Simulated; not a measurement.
ThSi2:

```xyz
3
Lattice="3.9850 0.0000 0.0000 -1.9925 3.4511 0.0000 0.0000 0.0000 4.2200" Properties=species:S:1:pos:R:3 pbc="T T T"
Th    0.0000    0.0000    0.0000
Si    1.9925    1.1504    2.1100
Si    0.0000    2.3007    2.1100
```

Base run:

* Program: an electronic-structure code
* Functional: LDA
* Potentials or basis: built-in PAW
* Cutoff: 420 eV
* Density cutoff: 1680 eV
* k mesh: 8 × 8 × 6
* Occupations: fermi-dirac, width 0.05 eV
* Spin: no spin polarisation
* Hubbard terms: Th f U = 4 eV

Its results: band gap on the k mesh none (metal or under the smearing width); pressure 4.5 GPa.

Q: After a change of settings the same cell gave: band gap on the k mesh none (metal or under the smearing width); pressure 3.7 GPa. Which change was it?
A. hubbard terms from Th f U = 4 eV to Th f U = 3 eV
B. hubbard terms from Th f U = 4 eV to Th f U = 6 eV
C. hubbard terms from Th f U = 4 eV to none; hubbard projectors from ortho-atomic (the default) to none
D. occupations from fermi-dirac, width 0.05 eV to gaussian, width 0.02 eV; hubbard terms from Th f U = 4 eV to none; hubbard projectors from ortho-atomic (the default) to none

A: A.

Caveats: the magnetic or orbital state may not be the lowest; spin-orbit coupling is left out, which moves the levels of the heavy elements; U without spin polarisation on a metal has little footing; the PAW data sets come from PBE, with cores solved anew for the run's functional, which leaves a small shift of forces and pressure; the U is typed as a test and isn't derived for this compound.

Not every run made on this cell is shown here.

Timing: 9 timed runs behind this (inputs of 3 atoms) needed 1.1 to 3.7 s of wall time each (median 2.5 s), on 2 threads of Arm Neoverse V1 or Arm Neoverse V2. For example: LDA single point (2 runs), 1.1 to 1.6 s each; LDA+U single point (6 runs), 2.1 to 2.9 s each. The times give a sense of scale, and aren't a controlled comparison. The hosts were shared, so the times are rough. The program was a development build.
